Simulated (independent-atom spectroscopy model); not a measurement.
Simulated survey. Each area is atoms × Dirac-Hartree-Slater cross section × dipole angular factor (unpolarised light) × TPP-2M mean free path, with flat transmission and tabulated elemental binding energies, so there are no chemical shifts. The TPP-2M gap parameter is set to 0, which shortens the paths if the solid is an insulator. At this photon energy non-dipole terms are ignored and TPP-2M is extrapolated. Listed are full shells bound by more than 14 eV, with kinetic energy above 150 eV and area above 1 % of the strongest (a doublet is listed only if both partners pass the cuts on binding and kinetic energy, and then whole if its stronger partner passes 1 %); Auger lines and the 2s levels of N, O and F are left out, and shallow levels are bands in real solids. Conditions: photon energy 9251.7 eV, 60° between source and analyser; density 7.741 g/cm³.

Q: Every element of the compound shows at least one peak. Which elements are present, and in what ratio?

```
binding energy (eV)  relative intensity
               48.9                 1.1
               50.6                0.84
               64.5                 5.3
               83.1                 3.3
               99.9                 1.9
              104.0                 1.5
              123.0                 8.4
              127.0                 3.3
              186.0                 4.7
              358.8                18.5
              378.2                14.4
              576.6                29.0
              619.3                 6.7
              630.8                 4.9
              680.2                16.9
              802.2                14.8
              875.0                25.6
              931.0                14.8
             1072.0                19.6
             2295.0                74.4
             2385.0                56.7
             2847.0                96.2
             3279.0                51.5
             3562.0                38.3
             4557.0               100.0
             4852.0                55.7
             5188.0                52.4
```

In this model the signal per atom, relative to the largest, is 1.00 for the peak at 4557.0, 0.962 for the peak at 2847.0.

A: HgI. Assignments: 48.9 I 4d5/2, 50.6 I 4d3/2, 64.5 Hg 5p3/2, 83.1 Hg 5p1/2, 99.9 Hg 4f7/2, 104.0 Hg 4f5/2, 123.0 I 4p, 127.0 Hg 5s, 186.0 I 4s, 358.8 Hg 4d5/2, 378.2 Hg 4d3/2, 576.6 Hg 4p3/2, 619.3 I 3d5/2, 630.8 I 3d3/2, 680.2 Hg 4p1/2, 802.2 Hg 4s, 875.0 I 3p3/2, 931.0 I 3p1/2, 1072.0 I 3s, 2295.0 Hg 3d5/2, 2385.0 Hg 3d3/2, 2847.0 Hg 3p3/2, 3279.0 Hg 3p1/2, 3562.0 Hg 3s, 4557.0 I 2p3/2, 4852.0 I 2p1/2, 5188.0 I 2s. Intensity over signal per atom gives I 100.0/1.00 ≈ 100, Hg 96.2/0.962 ≈ 100, in the ratio 1 : 1.
